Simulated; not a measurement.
# Thermal properties of MgTe from its phonons

The calculation used DFT PBE, scalar-relativistic, plane waves, PAW. Cutoff 420 eV, 6×6×4 k-points (Γ-centred), fixed occupations. No spin polarisation. Phonons by linear response, acoustic sum rule imposed.

Relaxed structure:
```
CELL_PARAMETERS angstrom
4.60959 0.00000 0.00000
-2.30479 3.99202 0.00000
0.00000 0.00000 7.49727
ATOMIC_POSITIONS crystal
Mg 0.33333 0.66667 0.99671
Mg 0.66667 0.33333 0.49671
Te 0.33333 0.66667 0.37329
Te 0.66667 0.33333 0.87329
```

It was relaxed at this level from a cell as deposited in COD. Spin–orbit coupling is left out, which matters for heavy elements. The q mesh is coarse, so values between its points are rough.

Force constants from linear response on a 2×2×1 q mesh, interpolated to a fine mesh.

Phonon density of states, in bins of 5 cm⁻¹:
```json
{"bin centre (cm⁻¹)": "2.5", "share of modes (%)": "0.0"}
{"bin centre (cm⁻¹)": "7.5", "share of modes (%)": "0.1"}
{"bin centre (cm⁻¹)": "12.5", "share of modes (%)": "0.2"}
{"bin centre (cm⁻¹)": "17.5", "share of modes (%)": "0.4"}
{"bin centre (cm⁻¹)": "22.5", "share of modes (%)": "0.6"}
{"bin centre (cm⁻¹)": "27.5", "share of modes (%)": "1.0"}
{"bin centre (cm⁻¹)": "32.5", "share of modes (%)": "1.6"}
{"bin centre (cm⁻¹)": "37.5", "share of modes (%)": "2.5"}
{"bin centre (cm⁻¹)": "42.5", "share of modes (%)": "3.7"}
{"bin centre (cm⁻¹)": "47.5", "share of modes (%)": "5.6"}
{"bin centre (cm⁻¹)": "52.5", "share of modes (%)": "5.3"}
{"bin centre (cm⁻¹)": "57.5", "share of modes (%)": "4.3"}
{"bin centre (cm⁻¹)": "62.5", "share of modes (%)": "3.1"}
{"bin centre (cm⁻¹)": "67.5", "share of modes (%)": "2.8"}
{"bin centre (cm⁻¹)": "72.5", "share of modes (%)": "2.7"}
{"bin centre (cm⁻¹)": "77.5", "share of modes (%)": "1.3"}
{"bin centre (cm⁻¹)": "82.5", "share of modes (%)": "0.8"}
{"bin centre (cm⁻¹)": "87.5", "share of modes (%)": "0.8"}
{"bin centre (cm⁻¹)": "92.5", "share of modes (%)": "1.0"}
{"bin centre (cm⁻¹)": "97.5", "share of modes (%)": "1.6"}
{"bin centre (cm⁻¹)": "102.5", "share of modes (%)": "2.7"}
{"bin centre (cm⁻¹)": "107.5", "share of modes (%)": "5.1"}
{"bin centre (cm⁻¹)": "112.5", "share of modes (%)": "2.9"}
{"bin centre (cm⁻¹)": "117.5", "share of modes (%)": "0.0"}
{"bin centre (cm⁻¹)": "122.5", "share of modes (%)": "0.0"}
{"bin centre (cm⁻¹)": "127.5", "share of modes (%)": "0.0"}
{"bin centre (cm⁻¹)": "132.5", "share of modes (%)": "0.0"}
{"bin centre (cm⁻¹)": "137.5", "share of modes (%)": "0.0"}
{"bin centre (cm⁻¹)": "142.5", "share of modes (%)": "0.0"}
{"bin centre (cm⁻¹)": "147.5", "share of modes (%)": "0.0"}
{"bin centre (cm⁻¹)": "152.5", "share of modes (%)": "0.0"}
{"bin centre (cm⁻¹)": "157.5", "share of modes (%)": "0.0"}
{"bin centre (cm⁻¹)": "162.5", "share of modes (%)": "0.0"}
{"bin centre (cm⁻¹)": "167.5", "share of modes (%)": "0.0"}
{"bin centre (cm⁻¹)": "172.5", "share of modes (%)": "0.0"}
{"bin centre (cm⁻¹)": "177.5", "share of modes (%)": "0.0"}
{"bin centre (cm⁻¹)": "182.5", "share of modes (%)": "0.0"}
{"bin centre (cm⁻¹)": "187.5", "share of modes (%)": "0.0"}
{"bin centre (cm⁻¹)": "192.5", "share of modes (%)": "0.0"}
{"bin centre (cm⁻¹)": "197.5", "share of modes (%)": "0.0"}
{"bin centre (cm⁻¹)": "202.5", "share of modes (%)": "0.0"}
{"bin centre (cm⁻¹)": "207.5", "share of modes (%)": "0.0"}
{"bin centre (cm⁻¹)": "212.5", "share of modes (%)": "0.2"}
{"bin centre (cm⁻¹)": "217.5", "share of modes (%)": "6.9"}
{"bin centre (cm⁻¹)": "222.5", "share of modes (%)": "11.8"}
{"bin centre (cm⁻¹)": "227.5", "share of modes (%)": "8.6"}
{"bin centre (cm⁻¹)": "232.5", "share of modes (%)": "4.9"}
{"bin centre (cm⁻¹)": "237.5", "share of modes (%)": "1.2"}
{"bin centre (cm⁻¹)": "242.5", "share of modes (%)": "1.3"}
{"bin centre (cm⁻¹)": "247.5", "share of modes (%)": "5.6"}
{"bin centre (cm⁻¹)": "252.5", "share of modes (%)": "3.9"}
{"bin centre (cm⁻¹)": "257.5", "share of modes (%)": "2.5"}
{"bin centre (cm⁻¹)": "262.5", "share of modes (%)": "1.6"}
{"bin centre (cm⁻¹)": "267.5", "share of modes (%)": "1.0"}
{"bin centre (cm⁻¹)": "272.5", "share of modes (%)": "0.5"}
{"bin centre (cm⁻¹)": "277.5", "share of modes (%)": "0.0"}
```

Task: How much zero-point energy does an atom carry?

Result: 28.0 meV.

Task: How large are the vibrational entropy and heat capacity at 300 K?

Result: S = 4.74 k_B and C_V = 2.84 k_B per atom, 95 % of the Dulong–Petit value.

Task: Tabulate them against temperature.

Result:
| T (K) | F_vib (meV/atom) | S (k_B/atom) | C_V (k_B/atom) |
| --- | --- | --- | --- |
| 100 | 20.3 | 1.98 | 2.01 |
| 200 | -4.3 | 3.62 | 2.66 |
| 300 | -40.7 | 4.74 | 2.84 |
| 400 | -85.2 | 5.57 | 2.91 |
| 500 | -136.1 | 6.22 | 2.94 |
| 600 | -192.1 | 6.76 | 2.96 |
| 700 | -252.4 | 7.22 | 2.97 |
| 800 | -316.3 | 7.61 | 2.98 |
| 900 | -383.5 | 7.96 | 2.98 |
| 1000 | -453.5 | 8.28 | 2.98 |

Time and hardware: the PBE phonon run behind this took 3.7 min (wall time) on one thread of Intel Xeon 6975P-C (Granite Rapids), with a peak memory of 1.2 GiB. The command was `dft run input.yaml --threads 1 --pin off --max-ram 2560MiB --backend cpu --events-out ev --progress --plain --runs-dir out`. The host was shared with other jobs. The program was a development build.
